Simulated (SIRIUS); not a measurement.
**MgSi under changes of volume**

One of the cells (17.702 Å³/atom); the others are scaled copies at fixed shape and fractional positions:

```
CELL_PARAMETERS angstrom
2.92766 0.00000 0.00000
0.00000 2.92766 0.00000
0.00000 0.00000 4.13060
ATOMIC_POSITIONS crystal
Si 0.50000 0.50000 0.50000
Mg 0.00000 0.00000 0.00000
```

The cell comes from a database or a generator and needn't be the stable form of this composition.

```yaml
Program: SIRIUS 7.10.0
Functional: PBE
Potentials_or_basis: PseudoDojo 0.4.1 PBE standard (scalar relativistic)
Cutoff: 1152 eV
Density_cutoff: 4606 eV
k_mesh: 9 × 9 × 7
Occupations: fermi-dirac, width 0.05 eV
Spin: no spin polarisation
```

| volume (Å³/atom) | energy over the lowest point (meV/atom) | pressure (GPa) |
| --- | --- | --- |
| 16.314 | 13.43 | 4.5 |
| 16.661 | 5.35 | 2.9 |
| 17.008 | 0.62 | 1.5 |
| 17.702 | 0.00 | -1.1 |
| 18.049 | ? | ? |
| 18.396 | 9.29 | -3.1 |

Task: What does the run at 18.049 Å³/atom give?

Result: Energy over the lowest point 3.54 meV/atom; pressure -2.1 GPa.

Worked out: A Birch-Murnaghan fit of order 3 (a polynomial in V^(-2/3)) to the other rows has its minimum at 17.39 Å³/atom with B0 = V·E''(V) = 63 GPa and B' = 4.1 at fixed shape and positions, which overstates the stiffness. It gives 3.53 meV/atom at 18.049 Å³/atom, against the run's 3.54, and -dE/dV = -2.2 GPa, against -2.1.

Energies are extrapolated to zero smearing.

Timing: 6 timed runs behind this (PBE single point; inputs of 2 atoms) took 38 to 43 s of wall time each (median 39 s), on one thread of Arm Neoverse V1. The hosts were shared, so the times are rough.
